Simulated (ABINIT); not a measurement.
SrMoO3:

```
CELL_PARAMETERS angstrom
4.08058 0.00000 0.00000
0.00000 4.08058 0.00000
0.00000 0.00000 4.08058
ATOMIC_POSITIONS crystal
Mo 0.00000 0.00000 0.00000
Sr 0.50000 0.50000 0.50000
O 0.00000 0.00000 0.50000
O 0.00000 0.50000 0.00000
O 0.50000 0.00000 0.00000
```

The cell is a database's computed one.

* Program: ABINIT 10.8.3 (patched build)
* Task: relaxation of cell and atoms
* Functional: PBE
* Potentials or basis: PseudoDojo NC SR PBE v0.4.1 standard
* Cutoff: 1143 eV
* k mesh: 5 × 5 × 5
* Occupations: fermi-dirac, width 0.05 eV
* Spin: no spin polarisation

At the start: pressure -10.4 GPa; volume 13.59 Å³/atom.

Q: How do energy, volume and symmetry change on relaxing?

A: Over 5 steps the energy falls by 29.9 meV/atom and the volume is 12.72 Å³/atom (-6.4 %); space group Pm-3m (No. 221, to 0.05 Å).

Step by step:
| step | energy change (eV) | largest force (eV/Å) | pressure (GPa) | volume (Å³) |
| --- | --- | --- | --- | --- |
| 1 | 0.0000 | 0.0000 | -10.41 | 67.95 |
| 2 | -0.1090 | 0.0000 | -5.75 | 65.80 |
| 3 | -0.1490 | 0.0000 | 0.63 | 63.40 |
| 4 | -0.1494 | 0.0000 | -0.03 | 63.63 |
| 5 | -0.1494 | 0.0000 | 0.00 | 63.62 |

Final structure:
```
Mo Sr O
1.0
     3.99205    0.00000    0.00000
     0.00000    3.99205    0.00000
     0.00000    0.00000    3.99205
Mo Sr O
1 1 3
Direct
  0.00000 0.00000 0.00000
  0.50000 0.50000 0.50000
  0.00000 0.00000 0.50000
  0.00000 0.50000 0.00000
  0.50000 0.00000 0.00000
```

The PBE cell relaxation behind this (5 atoms in its input) took 6.8 min of wall time on one thread of Arm Neoverse V1. Launch command: `abinit run.abi > log 2>&1`. The host was shared with other jobs, which can slow a run.
